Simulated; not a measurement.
Cost of a DFT run on AlGa3N4

```yaml
crystal:
  lattice:
    - [4.47168536, 0.0, 0.0]
    - [0.0, 4.47168536, 0.0]
    - [0.0, 0.0, 4.47168536]
  atoms:
    - { symbol: Al, position: [0.0, 0.0, 0.0] }
    - { symbol: Ga, position: [0.5, 0.5, 0.0] }
    - { symbol: Ga, position: [0.5, 0.0, 0.5] }
    - { symbol: Ga, position: [0.0, 0.5, 0.5] }
    - { symbol: "N", position: [0.75571442, 0.75571442, 0.24428558] }
    - { symbol: "N", position: [0.75571442, 0.24428558, 0.75571442] }
    - { symbol: "N", position: [0.24428558, 0.75571442, 0.75571442] }
    - { symbol: "N", position: [0.24428558, 0.24428558, 0.24428558] }
kpoints:
  mp_grid: { grid: [6, 6, 6] }
scf:
  occupations: { method: fermi_dirac, width: 0.02 }
hamiltonian:
  xc: pbe
  pseudopotentials: { kind: paw, frozen_core: stored }
output:
  forces: true
  stress: true
  populations: true
  efg: { quadrupole_moments_barn: { Al: 0.1466, Ga: 0.107, "N": 0.02044 } }
```

```sh
dft run input.yaml --threads 1 --pin off --max-ram 3072MiB --backend cpu --events-out ev --progress --plain --runs-dir out
```

It runs on 1 thread of Intel Xeon Platinum 8375C CPU @ 2.90GHz (Ice Lake) (x86_64; 16 cores open to the job, memory cap 3.0 GiB, no GPU), a shared host with a load of 0.5 a core.

(1) How much time and memory should be set aside?

Results:

(1) About 5.3 s of wall time (5.3 s of CPU time) and 0.41 GiB. The run holds 62 valence electrons in 39 bands, about 1743 plane waves a k-point and 20 irreducible k-points, and took 6 SCF iterations. Times on a shared host vary by tens of per cent.
